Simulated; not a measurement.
The cell is H5PbCN2Br3 (Pmm2) from a database of computed structures; cell and atoms were relaxed with r2SCAN+rVV10. Space group Pmm2 (No. 25), orthorhombic; conventional cell a = 6.011 Å, b = 6.117 Å, c = 5.902 Å, 18.09 Å³ an atom. H has 1 N at 1.01 Å and 1 Br at 2.67 Å; H has 1 C at 1.08 Å; H has 1 N at 1.01 Å and 1 Br at 2.57 Å; Pb has 6 Br at 2.95–3.06 Å; C has 1 H at 1.08 Å and 2 N at 1.30 Å; Br has 2 Pb at 3.06 Å; Br has 2 Pb at 2.95 Å; Br has 4 H at 2.57–2.67 Å and 2 Pb at 3.01 Å (further sites aren't listed).

```
H Pb C Br N
1.0
     6.01136    0.00000    0.00000
     0.00000    6.11747    0.00000
     0.00000    0.00000    5.90226
H Pb C Br N
5 1 1 3 2
Direct
  0.50000 0.70699 0.25909
  0.50000 0.29301 0.25909
  0.50000 0.50000 0.71529
  0.50000 0.17628 0.52774
  0.50000 0.82372 0.52774
  0.00000 0.00000 0.95055
  0.50000 0.50000 0.53155
  0.00000 0.50000 0.96413
  0.00000 0.00000 0.45064
  0.50000 0.00000 0.92353
  0.50000 0.31123 0.42959
  0.50000 0.68877 0.42959
```

The questions ask for values computed with a PAW code on this geometry. Calculated for a static, non-magnetic cell.

Given (4×4×4 mesh): With r2SCAN the gap is 2.05 eV and direct, at R.

Task: Estimate the gap with PBE on 4×4×4.

Result: The PBE gap is direct at R: 1.68 eV. The gap differs by -0.37 eV from r2SCAN's.

Task: What does PBE+SOC give for the gap (4×4×4 mesh)?

Result: PBE+SOC gives a direct gap of 0.57 eV at R. Spin-orbit coupling itself accounts for -1.11 eV. The gap differs by -1.48 eV from r2SCAN's.

Task: Order these levels by the gap that they give, smallest first.
A. PBE0
B. r2SCAN
C. HSE06
D. PBE

Result: D (1.68 eV), B (2.05 eV), C (2.31 eV), A (2.94 eV).

Task: What do these levels agree on?

Result: r2SCAN covers 59 % of the step from PBE to HSE06. Spin-orbit coupling moves the least or the direct gap by up to 1.11 eV, so it has to be included where a tenth of an eV counts. Among these functionals the gap stays direct.

Only the levels marked +SOC include spin-orbit coupling.

The meshes of the hybrids are coarse, so their gaps aren't converged to the digits shown.

Cost: 7 timed runs behind this (inputs of 12 atoms) took 27 s to 1.8 min of wall time each (median 38 s), on one NVIDIA H100 GPU, with 2 threads of AMD EPYC 7R13 (Zen 3). Among them: r2SCAN single point, 27 s; PBE band structure, 38 s; r2SCAN+rVV10 relaxation, 63 s; PBE0 single point, 79 s; HSE06 single point, 1.8 min. This isn't a like-for-like benchmark. The hosts were shared with other jobs. The program was a development build.
